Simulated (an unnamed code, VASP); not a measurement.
# Al48N47 (V_N) in two plane-wave programs, part 2 of 2

One calculation is typed for both programs; each brings its own data sets. How far apart do they land? Of the first pair: The structure shown is the start of the unnamed-code relaxation below; VASP solves that cell, so the two are compared at the walk's first step.

VASP 6.6.1 and the unnamed code.

So far. Step 5 (unnamed code: relaxation, r2SCAN): This is the run of step 2 again, met here at its other cell.

## 6. VASP: single point, r2SCAN, relaxed atoms in a fixed cell, pair 2

Level of this step: r2SCAN, spin-polarised from a ferromagnetic start; plane waves and PAW (Al, N) (VASP).

The same cell, functional and mesh now go to VASP, with its own data sets.

Input file INCAR:

```
SYSTEM = Al48N47
PREC = Accurate
ENCUT = 580
EDIFF = 1E-06
NELM = 200
ISMEAR = 0
SIGMA = 0.01
LREAL = Auto
ALGO = Normal
METAGGA = R2SCAN
LASPH = .TRUE.
NELECT = 380
NBANDS = 256
ISPIN = 2
MAGMOM = 0 0 -0 0 0 0 0 0 0 0 0 0 -0 0 0 -0 0 -0 0 0 0 0 0 0 -0 0 -0 0.04 0 0 0 0 0 0 0 0 0 0.05 0 0 0.04 0.04 0 0 0 0 0 0 0.01 -0 0.04 0 0 0 0 0 0 0 0 0 0.04 0 0.01 0 0 0 0 0 0 0 0 0 0.01 0 0.01 0.04 0 0 0 0 0 0.03 0 0 0.02 0.03 0 0.01 0.05 0 -0 0 0 0.05 0.03
LORBIT = 11
LWAVE = .FALSE.
LCHARG = .FALSE.
ISIF = 2
ISYM = 0
NUPDOWN = 2
GGA_COMPAT = .FALSE.
LMIXTAU = .TRUE.
NCORE = 2
```

Input file POSCAR:

```
Al48N47
1.0
    9.3195654812      5.3806537570      0.0000000000
   -9.3195655832      5.3806535804      0.0000000000
    0.0000000000      0.0000000000      9.9564777200
Al N
48 47
Direct
    0.9985501084      0.1655215733      0.2504895019
    0.1655251126      0.9990556012      0.2504020435
    0.3326802208      0.3322618087      0.2492473594
    0.9986771114      0.3349168913      0.4993237150
[... 1 atom line left out ...]
    0.3332462543      0.0016875626      0.4993879967
[... 2 atom lines left out ...]
    0.3320357588      0.3324927330      0.7491658954
[... 3 atom lines left out ...]
    0.9995523262      0.6657422962      0.2491412822
[... 2 atom lines left out ...]
    0.9965501942      0.8303037177      0.4993509763
[... 1 atom line left out ...]
    0.3354571074      0.4997002966      0.4994614336
    0.9997457851      0.6663717429      0.7487689828
[... 5 atom lines left out ...]
    0.4996824243      0.1680819051      0.2503804448
[... 1 atom line left out ...]
    0.8324945685      0.3345242178      0.2502283334
    0.5014234717      0.3450899851      0.4972901159
    0.6659540192      0.1696060939      0.4993316119
    0.8306437285      0.9979695264      0.4999617419
    0.4989738801      0.1658169673      0.7487204437
[... 1 atom line left out ...]
    0.8328764695      0.3329784964      0.7483419075
    0.4994261182      0.3326763010      0.9960131661
[... 2 atom lines left out ...]
    0.5008670445      0.6649326320      0.2511698645
    0.6667320516      0.4948304587      0.2526176112
    0.8314088180      0.8303555486      0.2512213789
    0.5017304824      0.8329996123      0.4999275957
    0.6670322896      0.6510081311      0.5041417186
    0.8298829182      0.5107695694      0.4963063975
    0.4991416514      0.6668973941      0.7509562174
    0.6658433341      0.5005702983      0.7434987487
    0.8328693974      0.8338333994      0.7509190025
[... 1 atom line left out ...]
    0.6660378522      0.6644357939      0.9986603416
    0.8327077028      0.4992757192      0.9956419592
[... 2 atom lines left out ...]
    0.3255336522      0.3293476319      0.4390387491
[... 9 atom lines left out ...]
    0.0070327914      0.6701467846      0.4388626194
[... 2 atom lines left out ...]
    0.9993984075      0.8326080593      0.1903822088
[... 1 atom line left out ...]
    0.3327041672      0.4992228600      0.1905089376
[... 3 atom lines left out ...]
    0.9991777728      0.8330767428      0.6907426016
[... 1 atom line left out ...]
    0.3327399648      0.4997828205      0.6908262759
    0.4996409982      0.1708631593      0.4412632342
[... 1 atom line left out ...]
    0.8320963907      0.3377913346      0.4411504697
    0.4969413078      0.3304902717      0.1851550530
    0.6660529917      0.1664011344      0.1907315336
[... 4 atom lines left out ...]
    0.4969862742      0.3303923474      0.6918701337
    0.6659170696      0.1661153507      0.6901611727
[... 1 atom line left out ...]
    0.5024307442      0.6666138772      0.4410442567
    0.8303563636      0.8316823225      0.4409490206
[... 1 atom line left out ...]
    0.6660788092      0.6634663704      0.1902826142
    0.8356223623      0.4995680198      0.1845288071
[... 4 atom lines left out ...]
    0.6659790361      0.6702835553      0.6969600606
    0.8344561898      0.4993951827      0.6911637207
```

Input file KPOINTS:

```
Points of the shifted mesh
1
Reciprocal
 0.2500000000  0.2500000000  0.2500000000 1
```

The projector-augmented-wave data sets are Al and N (PBE family, release 64).

Command:

```sh
> mpirun -np 8 vasp_std
```

Output:

```text
[banner, memory and clock lines left out]
running    8 mpi-ranks, on    1 nodes
[...]
[... a notice as in an earlier step ...]

 LDA part: xc-table for (None), standard interpolation
 POSCAR, INCAR and KPOINTS ok, starting setup
[...]
entering main loop
       N       E                     dE             d eps       ncg     rms          rms(c)
DAV:   1     0.157196928268E+04    0.15720E+04   -0.19486E+05  1024   0.152E+03
DAV:   2    -0.899212505977E+03   -0.24712E+04   -0.23691E+04  1272   0.303E+02
DAV:   3    -0.109917600882E+04   -0.19996E+03   -0.19812E+03  1232   0.928E+01
DAV:   4    -0.110257446625E+04   -0.33985E+01   -0.33810E+01  1232   0.126E+01
DAV:   5    -0.110263720001E+04   -0.62734E-01   -0.62662E-01  1224   0.162E+00BRMIX: very serious problems
 the old and the new charge density differ
 old charge density:   379.00000 new  380.00000
    0.613E+01
DAV:   6    -0.932437948178E+03    0.17020E+03   -0.40858E+02  1184   0.340E+01    0.270E+01
DAV:   7    -0.898250201852E+03    0.34188E+02   -0.17823E+01  1168   0.101E+01    0.155E+01
DAV:   8    -0.932131641759E+03   -0.33881E+02   -0.12639E+01  1080   0.987E+00    0.889E+00
DAV:   9    -0.888130134660E+03    0.44002E+02   -0.12541E+01  1056   0.839E+00    0.229E+00
[...]
DAV:  22    -0.897509924561E+03   -0.78405E-05   -0.93181E-06  1200   0.791E-03    0.394E-02
DAV:  23    -0.897509934215E+03   -0.96543E-05   -0.41609E-06   992   0.477E-03    0.146E-02
DAV:  24    -0.897509934640E+03   -0.42475E-06   -0.98815E-07   624   0.245E-03
   1 F= -.89750993E+03 E0= -.89750993E+03  d E =-.706820E-34  mag=     2.0000
```

OUTCAR, selected parts (step 6):

```text
  FREE ENERGIE OF THE ION-ELECTRON SYSTEM (eV)
  ---------------------------------------------------
  free  energy   TOTEN  =      -897.5099346398 eV

  energy  without entropy=     -897.5099346398  energy(sigma->0) =     -897.50993464

 magnetization (x)
# of ion       s       p       d       tot
------------------------------------------
    1       -0.000   0.000   0.000   0.000
    2        0.000   0.000   0.000   0.000
    3       -0.001  -0.001   0.000  -0.001
    4        0.001   0.001   0.000   0.002
    5        0.003   0.003   0.000   0.006
    6        0.001   0.001   0.000   0.002
    7        0.000   0.000   0.000   0.000
    8        0.000   0.000   0.000   0.001
    9       -0.000   0.001   0.000   0.001
   10       -0.000   0.000   0.000   0.000
   11        0.000   0.000   0.000   0.000
   12       -0.000   0.000   0.000   0.000
   13       -0.001  -0.001   0.000  -0.001
[...]
--------------------------------------------------
tot          0.232   0.521   0.000   0.753
```

The run ends at a pressure of 1.45 GPa, with forces up to 0.014 eV/Å.

## 7. Differences

What differs besides the data sets and the points named for the pairs above, as far as they apply: site moments are counted in spheres of each program's own size. Total energies have different zeros and are not compared.

Both answers:

| quantity | unnamed code | VASP | difference |
| --- | --- | --- | --- |
| total moment, fixed by the input (μB) | 2.00 | 2.00 | 0.00 |
| moment on Al38 (μB) | 0.05 | 0.09 | -0.04 |
| moment on Al28 (μB) | 0.04 | 0.08 | -0.04 |
| moment on Al42 (μB) | 0.04 | 0.07 | -0.03 |
| moment on Al41 (μB) | 0.04 | 0.06 | -0.02 |

The largest component of a force difference here is 15 meV/Å. The cell carries a charge of -1 e against a uniform background, so its pressure also hangs on how the neutralising background is counted, and in a defect's cell a gap may be the spacing between its levels.

## 8. Results

| Item | Value |
| --- | --- |
| r.m.s. force difference (single point, r2SCAN, start cell, pair 1) | 0.77 % of the r.m.s. force |
| difference in moment on Al38 (single point, r2SCAN, relaxed atoms in a fixed cell, pair 2) | -0.044 μB |

In words: The r.m.s. force difference is 0.77 % of the r.m.s. force (single point, r2SCAN, start cell, pair 1), within the 3 % picked in this series as the mark of a large difference. Such differences can come from data sets, numerical settings and the points named under the comparisons, not from the functional's error against experiment.

[Lines on the potential files, build, host, timing and source positions are cut from VASP's logs without a mark.]

[Logs are printed without paths, hosts, clocks, repeated set-up lines and the standing remarks that a program may print on its own settings, such as how far it seeks lower states.]

[Hosts, paths, dates, database ids (printed as entryN), source tags and the programs' standing remarks are cut or masked in the printed files.]

[VASP runs that did not converge can be left out without a line of their own.]
